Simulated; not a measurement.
# P2Ir: the band gap up the ladder of functionals

One table from this session's results is given with a row withheld; the runs are named, their logs left out.

The runs shown are made with an electronic-structure code. PAW datasets, plane waves. Calculated at 0 K for a non-magnetic cell.

## Starting point

The cell was relaxed beforehand with r2SCAN.

It is monoclinic, P2_1/c (No. 14); a = 5.770 Å, b = 5.806 Å, c = 5.870 Å, β = 111.3° in the conventional setting, 15.27 Å³ an atom. P has 1 P at 2.22 Å and 3 Ir at 2.41–2.42 Å; P has 1 P at 2.22 Å and 3 Ir at 2.33–2.34 Å; Ir has 6 P at 2.33–2.42 Å.

Structure file:

```cif
data_structure
_symmetry_space_group_name_H-M 'P 1'
_symmetry_Int_Tables_number 1
_cell_length_a 5.7703
_cell_length_b 5.8058
_cell_length_c 5.8697
_cell_angle_alpha 90.000
_cell_angle_beta 111.317
_cell_angle_gamma 90.000
_cell_volume 183.19
loop_
_atom_site_label
_atom_site_type_symbol
_atom_site_fract_x
_atom_site_fract_y
_atom_site_fract_z
_atom_site_occupancy
P1 P 0.15782 0.88167 0.87021 1
P2 P 0.84218 0.38167 0.62979 1
P3 P 0.84218 0.11833 0.12979 1
P4 P 0.15782 0.61833 0.37021 1
P5 P 0.33460 0.37649 0.18814 1
P6 P 0.66540 0.87649 0.31186 1
P7 P 0.66540 0.62351 0.81186 1
P8 P 0.33460 0.12351 0.68814 1
Ir1 Ir 0.27215 0.49889 0.79158 1
Ir2 Ir 0.72785 0.99889 0.70842 1
Ir3 Ir 0.72785 0.50111 0.20842 1
Ir4 Ir 0.27215 0.00111 0.29158 1
```

The first run:

Contents of input.yaml:

```yaml
crystal:
  lattice:
    - [5.7702987779, 0.0, -0.0031968551]
    - [0.0, 5.8057589595, 0.0]
    - [-2.1307828933, 0.0, 5.4693154849]
  atoms:
    - { symbol: P, position: [0.1578160405, 0.8816742122, 0.8702059899] }
    - { symbol: P, position: [0.8421839595, 0.3816742122, 0.6297940101] }
    - { symbol: P, position: [0.8421839595, 0.1183257878, 0.1297940101] }
    - { symbol: P, position: [0.1578160405, 0.6183257878, 0.3702059899] }
    - { symbol: P, position: [0.334595831, 0.3764942704, 0.188136939] }
    - { symbol: P, position: [0.665404169, 0.8764942704, 0.311863061] }
    - { symbol: P, position: [0.665404169, 0.6235057296, 0.811863061] }
    - { symbol: P, position: [0.334595831, 0.1235057296, 0.688136939] }
    - { symbol: Ir, position: [0.2721456556, 0.4988862496, 0.7915756982] }
    - { symbol: Ir, position: [0.7278543444, 0.9988862496, 0.7084243018] }
    - { symbol: Ir, position: [0.7278543444, 0.5011137504, 0.2084243018] }
    - { symbol: Ir, position: [0.2721456556, 0.0011137504, 0.2915756982] }
kpoints:
  mp_grid: { grid: [6, 4, 6] }
  band_path:
    path:
      - [0.0, 0.0, 0.0]
      - [1.15020534923e-36, 0.5, 9.857350186215e-19]
      - [-4.780901647026e-20, 0.5, 0.5]
      - [-1.329778945785e-20, 8.164293985581e-35, 0.5]
      - [0.0, 0.0, 0.0]
      - [-0.5, 1.951317419798e-20, 0.5]
      - [-0.5, 0.5, 0.5]
      - [1.15020534923e-36, 0.5, 9.857350186215e-19]
      - [-0.5, 0.5, 4.714825483015e-17]
      - [-0.5, 1.951317419798e-20, 4.714825483015e-17]
      - [0.0, 0.0, 0.0]
    npoints: 10
hamiltonian:
  xc: pbe
scf:
  occupations: { method: fermi_dirac, width: 0.02 }
  n_extra_bands: 7
output:
  forces: true
  stress: true
  eigenvalues: true
```

Among the steps run: PBE bands along the symmetry lines; r2SCAN at the same geometry; HSE06; Single point with PBE+SOC; PBE0.

One table of the session follows, with a row left open; its other results are not shown here.

```
  level  gap (eV)
    PBE      0.67
 r2SCAN         ?
  HSE06      1.17
PBE+SOC      0.67
   PBE0      1.82
```

Q: Estimate the row for r2SCAN from the others.

As computed: gap (eV): 0.75. In the column «gap (eV)» it lies between PBE+SOC (0.67) and HSE06 (1.17).

Meshes: PBE 6×4×6, r2SCAN 6×4×6, HSE06 4×4×4, PBE+SOC 6×4×6, PBE0 4×4×4

The gap runs from 0.67 eV (PBE+SOC) to 1.82 eV (PBE0). PBE reaches 57 % of the HSE06 value, and r2SCAN 64 %. PBE0 lies 0.65 eV above HSE06, which differs from it by screening the long-range exchange.

Limits of these values: Warnings in the runs' records: stress scf threshold loose, stress exchange threshold loose.

Run times: 5 timed runs behind this (inputs of 12 atoms) took 13 s to 2 min of wall time each (median 14 s), on one NVIDIA H100 GPU, with 2 threads of AMD EPYC 7R13 (Zen 3). Among them: r2SCAN single point, 13 s; PBE band structure, 14 s; HSE06 single point, 1.7 min; PBE0 single point, 2 min. This isn't a like-for-like benchmark. The hosts were shared, so the times are rough. The program was a development build.
